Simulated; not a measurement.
Equilibrium volume of ThN by functional

```cif
data_structure
_symmetry_space_group_name_H-M 'Fm-3m'
_symmetry_Int_Tables_number 225
_cell_length_a 5.1500
_cell_length_b 5.1500
_cell_length_c 5.1500
_cell_angle_alpha 90.000
_cell_angle_beta 90.000
_cell_angle_gamma 90.000
_cell_volume 136.59
loop_
_atom_site_label
_atom_site_type_symbol
_atom_site_symmetry_multiplicity
_atom_site_Wyckoff_symbol
_atom_site_fract_x
_atom_site_fract_y
_atom_site_fract_z
_atom_site_occupancy
Th1 Th 4 b 0.50000 0.00000 0.00000 1
N1 N 4 a 0.00000 0.00000 0.00000 1
```

The runs use the primitive cell with vectors (0.000, 2.575, 2.575), (2.575, 0.000, 2.575), (2.575, 2.575, 0.000) Å, to which the k mesh refers.

The cell is COD entry 1538279, as deposited and not checked against the literature; nothing was relaxed.

No spin–orbit coupling, which matters for the heavy atoms here.

All-electron LAPW, scalar-relativistic.

The runs use a Γ-centred 10×10×10 k mesh, Fermi–Dirac smearing of 0.03 eV, basis error target 0.5 meV/atom, no spin polarisation.

With PBE, a Birch–Murnaghan fit over five volumes gives V0 = 17.31 Å³/atom, B0 = 177.6 GPa and B0′ = 4.16. At the listed cell (17.07 Å³/atom) the functionals give these pressures:

| functional | P (GPa) |
| --- | --- |
| PBE | 2.50 |
| LDA | -5.64 |
| PBEsol | -2.76 |
| r²SCAN | 2.15 |

(1) Taking the stiffness at this cell, B = B0 + B0′P = 188.0 GPa, to hold for all functionals, estimate each one's zero-pressure volume for this shape.

(2) A second PBEsol run at V/V(cell) = 0.96 gives 5.24 GPa. Use both PBEsol points to improve its estimate.

Answers

(1) Murnaghan's form from the cell, V0 = V (1 − B0′P/B)^(−1/B0′), gives LDA 16.60, PBEsol 16.83, r²SCAN 17.27 Å³/atom, against 17.31 for PBE; in length, LDA -1.4 %, PBEsol -0.9 %, r²SCAN -0.1 % from PBE. Each functional's own stiffness differs, by 20 to 30 % at times, and the shifts of volume are uncertain by as much.

(2) The mean modulus over that step is −ΔP/Δln V = 196 GPa. A Murnaghan curve with the same B0′ through both points has B0 = 191 GPa and V0 = 16.82 Å³/atom, which confirms the first estimate of 16.83.

Timing: 9 timed runs behind this (inputs of 2 atoms) took 13 to 37 s of wall time each (median 18 s), on one thread (processor not recorded). The program was a development build.
